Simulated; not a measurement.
A series in volume scale on TiB

Results calculated with an electronic-structure code, not measured. Periodic Kohn-Sham DFT of a crystal at fixed atoms, scaled to volume_scale times the given cell; pressure positive in compression, energy less spherical unpolarised free atoms, largest_vzz the field gradient of largest size among the nuclei.

The cell before it is scaled or strained (space group F-43m, No. 216):
```
CELL_PARAMETERS angstrom
0.00000 2.10100 2.10100
2.10100 0.00000 2.10100
2.10100 2.10100 0.00000
ATOMIC_POSITIONS crystal
Ti 0.75000 0.75000 0.75000
B 0.00000 0.00000 0.00000
```

Settings of every row: method frozen-core PAW; functional PBE; relativity scalar; k mesh 13x13x13; filling fermi-dirac; smearing width 0.05 eV; wave cutoff 420 eV; paw set soft_2.

Atom start moment: 0 on all atoms.

Limits: all rows lie far from zero pressure; cell far from its zero-pressure volume.

| row | volume scale | V (Å³/atom) | pressure (GPa) |
| --- | --- | --- | --- |
| 1 | 0.9405 | 8.722 | 149.038 |
| 2 | 0.97 | 8.996 | 133.843 |
| 3 | 1 | 9.274 | ? |
| 4 | 1.03 | 9.552 | 107.4 |
| 5 | 1.06 | 9.831 | 96.085 |

Question: what pressure should row 3 give?

Worked fit of pressure. Take u = (V_r/V)^(2/3) − 1 with V_r = 9.274 Å³ an atom, which is twice the finite (Eulerian) strain; such expansions in the strain, on which the Birch-Murnaghan equation of state is built, carry the rest volume and the bulk modulus. The shown rows have u = 0.04176, 0.0205, -0.0195, -0.03814. Least squares give pressure = 119.9333 + 659.633 × u + 896.5 × u² GPa; a straight line predicts inner rows, each left out in turn, worse (root mean square 0.83 against 0.027 GPa). The rows lie off it by -0.005, 0.010, -0.011, 0.006 (root mean square 0.0084 GPa). The withheld row has u = 0, so the fit gives 119.9333 + 659.633 × (0) + 896.5 × (0)² = 119.933 GPa.

The calculation gave 119.933 GPa. The fit meets it to the printed digit.

Cost: 5 timed runs behind this (inputs of 2 atoms) took 1.8 to 12 s of wall time each (median 2.1 s), on one thread (processor not recorded). The program was a development build.
